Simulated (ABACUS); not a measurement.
# AlP (F-43m) in ABACUS: notebook

Aim: see how the results for AlP move with the level of theory and the settings. Levels: PBE, PBEsol. Tasks: single point.

All numbers are computed with ABACUS 3.10.1; they aren't measurements. Logs are shortened: lines on timing, memory, paths and dates and some standing lists are left out, and cuts for length are marked.

**The experiment to reproduce.**

A printed reference work, data compilation reports, for a bulk crystal of AlP at 4.2 K: band gap 2.505 eV (indirect).

How close the calculation comes is told below.

### 1 The structure

Symmetry: F-43m, No. 216, cubic system. Conventional cell: a = 5.451 Å, b = 5.451 Å, c = 5.451 Å, α = 90.00°, β = 90.00°, γ = 90.00°. P (site symmetry -43m) is surrounded by 4 Al at 2.36 Å. Around Al (site symmetry -43m) lie 4 P at 2.36 Å.

### 2 Single point, PBE

run_abacus.py reads:

```python
"""ABACUS run from a structure file: ASE reads it, the script writes STRU, KPT and INPUT."""
import re
import subprocess
from ase.io import read
from ase.units import Bohr

atoms = read("AlP.xyz")
atoms = atoms[(-atoms.numbers).argsort(kind="stable")]  # ABACUS lists atoms element by element
pseudo = {'P': 'P.upf', 'Al': 'Al.upf'}
orbital = {'P': 'P_confined-atom_7au_3s3p2d1f.orb', 'Al': 'Al_confined-atom_8au_3s3p2d1f.orb'}
magmoms = None
kmesh = [7, 7, 7]
params = {
    'suffix': 'AlP',
    'calculation': 'scf',
    'basis_type': 'lcao',
    'pseudo_dir': './',
    'orbital_dir': './',
    'symmetry': 1,
    'dft_functional': 'pbe',
    'ecutwfc': 100,
    'pseudo_rcut': 10,
    'nspin': 1,
    'nbands': 14,
    'ks_solver': 'genelpa',
    'smearing_method': 'fd',
    'smearing_sigma': 0.00367493,
    'scf_thr': 1e-07,
    'scf_nmax': 100,
    'mixing_type': 'broyden',
    'mixing_beta': 0.7,
    'cal_force': 1,
    'cal_stress': 1,
    'out_mul': 1,
    'out_chg': 1,
}

symbols = atoms.get_chemical_symbols()
elements = list(dict.fromkeys(symbols))
lines = ["ATOMIC_SPECIES"] + [f"{e} {atoms.get_masses()[symbols.index(e)]:.4f} {pseudo[e]}" for e in elements]
if orbital:
    lines += ["", "NUMERICAL_ORBITAL"] + [orbital[e] for e in elements]
lines += ["", "LATTICE_CONSTANT", f"{1 / Bohr:.10f}", "", "LATTICE_VECTORS"]
lines += [" ".join(f"{x:.10f}" for x in v) for v in atoms.cell]
lines += ["", "ATOMIC_POSITIONS", "Direct"]
for e in elements:
    lines += ["", e, "0.0", str(symbols.count(e))]
    for i, p in enumerate(atoms.get_scaled_positions(wrap=False)):
        if symbols[i] == e:
            mag = "" if magmoms is None else " mag " + " ".join(str(x) for x in (magmoms[i] if isinstance(magmoms[i], list) else [magmoms[i]]))
            lines.append(" ".join(f"{x:.10f}" for x in p) + " 1 1 1" + mag)
open("STRU", "w").write("\n".join(lines) + "\n")
open("KPT", "w").write("K_POINTS\n0\nGamma\n%d %d %d 0 0 0\n" % tuple(kmesh))
open("INPUT", "w").write("INPUT_PARAMETERS\n" + "".join(f"{k:<20s}{v}\n" for k, v in params.items()))

done = subprocess.run(['mpirun', '-np', '4', 'abacus'])
if done.returncode:
    raise SystemExit(done.returncode)
log = open("OUT.AlP/running_scf.log").read()
print("final energy (eV):", re.findall(r"FINAL_ETOT_IS (\S+)", log))
```

AlP.xyz reads:

```xyz
2
Lattice="0.0000000000 2.7255000000 2.7255000000 2.7255000000 0.0000000000 2.7255000000 2.7255000000 2.7255000000 0.0000000000" Properties=species:S:1:pos:R:3 pbc="T T T"
P      4.0882500000      4.0882500000      4.0882500000
Al     0.0000000000      0.0000000000      0.0000000000
```

Potentials or basis: unnamed-code NC PBE, TZDP LCAO (the cutoffs set its grid).

Command:

```console
> OMP_NUM_THREADS=1 python run_abacus.py > log
```

running log:

```text
[... set-up lines left out ...]
 LCAO ALGORITHM --------------- ION=   1  ELEC=   1--------------------------------

 Density error is 0.172804836281
----------------------------------------------------------
     Energy           Rydberg                 eV
----------------------------------------------------------
 E_KohnSham     -26.2191661094       -356.7300558967
 E_Harris       -25.7490284924       -350.3335054603
 E_Fermi        0.3977404591         5.4115365689
----------------------------------------------------------

 LCAO ALGORITHM --------------- ION=   1  ELEC=   2--------------------------------

 Density error is 0.0499274142925
----------------------------------------------------------
     Energy           Rydberg                 eV
----------------------------------------------------------
 E_KohnSham     -26.2335669595       -356.9259895133
 E_Harris       -26.2428810481       -357.0527141907
 E_Fermi        0.4306804390         5.8597079871
----------------------------------------------------------

 LCAO ALGORITHM --------------- ION=   1  ELEC=   3--------------------------------

 Density error is 0.0155572935723
----------------------------------------------------------
     Energy           Rydberg                 eV
----------------------------------------------------------
 E_KohnSham     -26.2340537906       -356.9326131905
 E_Harris       -26.2038521724       -356.5216990942
 E_Fermi        0.4312298326         5.8671828713
----------------------------------------------------------

 LCAO ALGORITHM --------------- ION=   1  ELEC=   4--------------------------------

 Density error is 0.00185678044043
----------------------------------------------------------
     Energy           Rydberg                 eV
----------------------------------------------------------
 E_KohnSham     -26.2340861889       -356.9330539920
 E_Harris       -26.2326143979       -356.9130292485
 E_Fermi        0.4343945776         5.9102414351
----------------------------------------------------------

 LCAO ALGORITHM --------------- ION=   1  ELEC=   5--------------------------------

 Density error is 0.000227229925492
----------------------------------------------------------
     Energy           Rydberg                 eV
----------------------------------------------------------
 E_KohnSham     -26.2340872117       -356.9330679076
 E_Harris       -26.2341935994       -356.9345153873
 E_Fermi        0.4350469078         5.9191168437
----------------------------------------------------------

 LCAO ALGORITHM --------------- ION=   1  ELEC=   6--------------------------------

 Density error is 4.0071627439e-05
----------------------------------------------------------
     Energy           Rydberg                 eV
----------------------------------------------------------
 E_KohnSham     -26.2340872410       -356.9330683062
 E_Harris       -26.2339606802       -356.9313463585
 E_Fermi        0.4350697864         5.9194281229
----------------------------------------------------------

 LCAO ALGORITHM --------------- ION=   1  ELEC=   7--------------------------------

 Density error is 7.91305651941e-06
----------------------------------------------------------
     Energy           Rydberg                 eV
----------------------------------------------------------
 E_KohnSham     -26.2340872427       -356.9330683301
 E_Harris       -26.2341152987       -356.9334500508
 E_Fermi        0.4350888293         5.9196872148
----------------------------------------------------------

 LCAO ALGORITHM --------------- ION=   1  ELEC=   8--------------------------------

 Density error is 3.55428836484e-07
----------------------------------------------------------
     Energy           Rydberg                 eV
----------------------------------------------------------
 E_KohnSham     -26.2340872428       -356.9330683308
 E_Harris       -26.2340864589       -356.9330576661
 E_Fermi        0.4350856748         5.9196442958
----------------------------------------------------------

 LCAO ALGORITHM --------------- ION=   1  ELEC=   9--------------------------------

 Density error is 1.10894713525e-07
----------------------------------------------------------
     Energy           Rydberg                 eV
----------------------------------------------------------
 E_KohnSham     -26.2340872428       -356.9330683308
 E_Harris       -26.2340869145       -356.9330638650
 E_Fermi        0.4350857194         5.9196449022
----------------------------------------------------------

 LCAO ALGORITHM --------------- ION=   1  ELEC=  10--------------------------------

 Density error is 2.57821763466e-08
----------------------------------------------------------
     Energy           Rydberg                 eV
----------------------------------------------------------
 E_KohnSham     -26.2340872428       -356.9330683308
 E_KS(sigma->0) -26.2340872427       -356.9330683298
 E_Harris       -26.2340871673       -356.9330673040
 E_band         0.3640549017         4.9532210476
 E_one_elec     3.3958481208         46.2028839860
 E_Hartree      1.8337502654         24.9494523186
 E_xc           -13.9949751206       -190.4114050082
 E_Ewald        -17.4687105083       -237.6739996254
 E_entropy(-TS) -0.0000000001        -0.0000000018
 E_descf        0.0000000000         0.0000000000
 E_exx          0.0000000000         0.0000000000
 E_Fermi        0.4350857343         5.9196451049
----------------------------------------------------------

 charge density convergence is achieved
 final etot is -356.93306833 eV
 EFERMI = 5.9196451049 eV

 STATE ENERGY(eV) AND OCCUPATIONS    NSPIN == 1
 1/20 kpoint (Cartesian) = 0.0000 0.0000 0.0000 (1158 pws)
       1       -6.44043     0.00583090
       2        5.07454     0.00583090
       3        5.07454     0.00583090
       4        5.07454     0.00583090
       5        8.40484    1.51232e-24
       6        9.64485    2.56441e-35
       7        9.64485    2.56441e-35
       8        9.64485    2.56441e-35
       9        13.9193    1.91241e-72
      10        13.9193    1.91241e-72
      11        15.4396    1.19169e-85
      12        17.3822        0.00000
      13        17.3822        0.00000
      14        17.3822        0.00000

 2/20 kpoint (Cartesian) = 0.026208 0.026208 0.026208 (1165 pws)
       1       -6.23221      0.0466472
       2        3.57492      0.0466472
       3        4.88707      0.0466472
       4        4.88707      0.0466472
       5        8.78221    6.38099e-27
       6        9.99605    1.82659e-37
       7        9.99605    1.82659e-37
       8        10.4203    3.77361e-41
       9        13.3606    1.08956e-66
      10        13.3606    1.08956e-66
      11        16.0962        0.00000
      12        17.0496        0.00000
      13        18.8383        0.00000
      14        18.8383        0.00000

 3/20 kpoint (Cartesian) = 0.052415 0.052415 0.052415 (1163 pws)
       1       -5.61779      0.0466472
       2        1.36555      0.0466472
       3        4.55180      0.0466472
       4        4.55180      0.0466472
       5        8.29108    1.17703e-22
       6        10.2123    2.41797e-39
       7        10.2123    2.41797e-39
       8        12.5444    1.34070e-59
       9        13.6982    1.27406e-69
      10        13.6982    1.27406e-69
      11        15.3994    2.13006e-84
      12        19.6262        0.00000
      13        21.1876        0.00000
      14        21.1876        0.00000

 4/20 kpoint (Cartesian) = 0.078623 0.078623 0.078623 (1165 pws)
       1       -4.90666      0.0466472
       2      -0.225117      0.0466472
       3        4.33656      0.0466472
       4        4.33656      0.0466472
       5        7.94905    1.10059e-19
       6        9.95011    4.57727e-37
       7        9.95011    4.57727e-37
       8        13.3725    8.59785e-67
       9        15.6880    6.63507e-87
      10        15.6880    6.63507e-87
      11        16.4187        0.00000
      12        18.8296        0.00000
      13        18.8296        0.00000
      14        19.9738        0.00000

 5/20 kpoint (Cartesian) = 0.0000 0.0000 0.052415 (1158 pws)
       1       -6.15772      0.0349854
       2        3.71543      0.0349854
       3        4.48609      0.0349854
       4        4.48609      0.0349854
       5        8.88275    6.40760e-28
       6        9.66751    9.77971e-35
       7        10.6467    3.05772e-43
       8        10.6467    3.05772e-43
       9        12.3427    5.67335e-58
      10        14.3122    4.43947e-75
      11        16.8256        0.00000
      12        18.0046        0.00000
      13        18.0046        0.00000
      14        18.5395        0.00000

 6/20 kpoint (Cartesian) = 0.026208 0.078623 0.026208 (1157 pws)
       1       -5.66769       0.139942
       2        2.01073       0.139942
       3        4.07414       0.139942
       4        4.08042       0.139942
       5        8.67861    1.52019e-25
       6        10.0014    4.92071e-37
       7        10.8095    4.71005e-44
       8        11.2543    6.45616e-48
       9        13.5009    1.97509e-67
      10        14.7114    6.05525e-78
      11        16.8727        0.00000
      12        19.0412        0.00000
      13        19.6650        0.00000
      14        21.1308        0.00000

[... levels at 14 further k points ...]

 correction force for each atom along direction 1 is 0.0173023
 correction force for each atom along direction 2 is 0.00794333
 correction force for each atom along direction 3 is 0.00868196
------------------------------------------------------------------------------------------
 TOTAL-FORCE (eV/Angstrom)
------------------------------------------------------------------------------------------
                        P1         0.0000000000         0.0000000000         0.0000000000
                       Al1         0.0000000000         0.0000000000         0.0000000000
------------------------------------------------------------------------------------------

----------------------------------------------------------------
 TOTAL-STRESS (KBAR)
----------------------------------------------------------------
        28.5570505302        -0.0000000000        -0.0000000000
        -0.0000000000        28.5570505302        -0.0000000000
        -0.0000000000         0.0000000000        28.5570505302
----------------------------------------------------------------
 TOTAL-PRESSURE: 28.557051 KBAR

 --------------------------------------------
 !FINAL_ETOT_IS -356.9330683307553613 eV
 --------------------------------------------
```

Run time: 6.6 s. Hardware: 4 MPI ranks of Intel Xeon 6975P-C (Granite Rapids), shared host; peak memory 0.6 GiB.

What came out:

| Item | Value |
| --- | --- |
| Free energy | -356.9331 eV |
| Pressure | 2.9 GPa |
| Band gap on the k mesh | 1.71 eV, indirect (least direct gap 3.33 eV) |
| Mulliken charges | P +0.29; Al -0.29 e |

Levels at points of the mesh, in eV from the valence-band top:
```tsv
k point	band 2	band 3	band 4	band 5	band 6	band 7
(0.00, 0.00, 0.00)	0.00	0.00	0.00	3.33	4.57	4.57
```

Caveat: the atomic orbitals were generated for these runs and aren't a published set; Mulliken charges move with the basis; an odd mesh through Γ misses points on the zone boundary, where band edges often lie; the basis of atomic orbitals isn't converged, which shifts pressures, moduli and gaps.

### 3 Single point, PBEsol

run_abacus.py, as its differences from that of step 2:

```diff
@@ -9,5 +9,5 @@
 pseudo = {'P': 'P.upf', 'Al': 'Al.upf'}
-orbital = {'P': 'P_confined-atom_7au_3s3p2d1f.orb', 'Al': 'Al_confined-atom_8au_3s3p2d1f.orb'}
+orbital = {}
 magmoms = None
-kmesh = [7, 7, 7]
+kmesh = [6, 6, 6]
 params = {
@@ -15,8 +15,7 @@
     'calculation': 'scf',
-    'basis_type': 'lcao',
+    'basis_type': 'pw',
     'pseudo_dir': './',
-    'orbital_dir': './',
     'symmetry': 1,
-    'dft_functional': 'pbe',
-    'ecutwfc': 100,
+    'dft_functional': 'pbesol',
+    'ecutwfc': 44,
     'pseudo_rcut': 10,
@@ -24,6 +23,6 @@
     'nbands': 14,
-    'ks_solver': 'genelpa',
+    'ks_solver': 'dav',
     'smearing_method': 'fd',
     'smearing_sigma': 0.00367493,
-    'scf_thr': 1e-07,
+    'scf_thr': 1e-08,
     'scf_nmax': 100,
@@ -33,4 +32,4 @@
     'cal_stress': 1,
-    'out_mul': 1,
     'out_chg': 1,
+    'kpar': 4,
 }
```

AlP.xyz is that of step 2.

Potentials or basis: PseudoDojo NC SR 0.4.1 PBE standard, plane waves.

Command:

```console
> OMP_NUM_THREADS=1 python run_abacus.py > log
```

running log:

```text
ABACUS v3.10.1

               Atomic-orbital Based Ab-initio Computation at UStc

 ------------------------------------------------------------------------------------

 READING GENERAL INFORMATION
                           global_out_dir = OUT.AlP/
                           global_in_card = INPUT
                               pseudo_dir = ./
                              orbital_dir =
                                    DSIZE = 4
                                    GSIZE = 1

 READING UNITCELL INFORMATION
                                    ntype = 2
                  lattice constant (Bohr) = 1.88973
              lattice constant (Angstrom) = 1

 READING ATOM TYPE 1
[... 387 lines left out ...]
       2      -0.550901      0.0370370
       3        4.29627      0.0370370
       4        4.29627      0.0370370
       5        7.79567    9.67053e-20
       6        9.79478    4.18211e-37
       7        9.79478    4.18211e-37
       8        13.1429    3.46402e-66
       9        16.5290        0.00000
      10        16.5290        0.00000
      11        16.7807        0.00000
      12        17.6241        0.00000
      13        17.6241        0.00000
      14        19.2127        0.00000

------------------------------------------------------------------------------------------
 TOTAL-FORCE (eV/Angstrom)
------------------------------------------------------------------------------------------
                        P1         0.0000000000         0.0000000000         0.0000000000
                       Al1         0.0000000000         0.0000000000         0.0000000000
------------------------------------------------------------------------------------------

----------------------------------------------------------------
 TOTAL-STRESS (KBAR)
----------------------------------------------------------------
        15.5546710122        -0.0000000000        -0.0000000000
        -0.0000000000        15.5546710122         0.0000000000
        -0.0000000000         0.0000000000        15.5546710122
----------------------------------------------------------------
 TOTAL-PRESSURE: 15.554671 KBAR

 --------------------------------------------
 !FINAL_ETOT_IS -252.1546131758106810 eV
 --------------------------------------------
```

INPUT:

```text
INPUT_PARAMETERS
suffix              AlP
calculation         scf
basis_type          pw
pseudo_dir          ./
symmetry            1
dft_functional      pbesol
ecutwfc             44
pseudo_rcut         10
nspin               1
nbands              14
ks_solver           dav
smearing_method     fd
smearing_sigma      0.00367493
scf_thr             1e-08
scf_nmax            100
mixing_type         broyden
mixing_beta         0.7
cal_force           1
cal_stress          1
out_chg             1
kpar                4
```

Wall time 3.7 s (4 MPI ranks of AMD EPYC 7R43 (Zen 3), shared host); peak memory 0.32 GiB.

What came out:

| Quantity | Value |
| --- | --- |
| Free energy | -252.1546 eV |
| Pressure | 1.6 GPa |
| Band gap on the k mesh | 1.40 eV, indirect (least direct gap 3.21 eV) |

Levels at points of the mesh, in eV from the valence-band top:
```tsv
k point	band 1	band 2	band 3	band 4	band 5	band 6	band 7	band 8	band 9
(0.00, 0.00, 0.00)	-11.58	0.00	0.00	0.00	3.21	4.50	4.50	4.50	8.77
(0.50, 0.50, 0.50)	-9.87	-5.62	-0.77	-0.77	2.73	4.72	4.72	8.07	11.46
(0.50, 0.50, 0.00)	-9.19	-5.37	-2.14	-2.14	1.40	2.35	11.02	11.02	11.98
```

Caveat: the potentials were made for another functional, which shifts forces and pressure.

### 4 Against experiment

Step 2. The gap isn't set beside the deposited one, since this odd mesh misses points on the zone boundary.

Step 3. A measured gap of AlP is 2.505 eV (indirect; 4.2 K; a printed reference work, data compilation); the calculated 1.40 eV misses it by -1.10 eV. The value is that of PBEsol on a finite k mesh, which can miss the band edges, without temperature or zero-point motion. Semilocal functionals fall short of measured gaps as a rule.
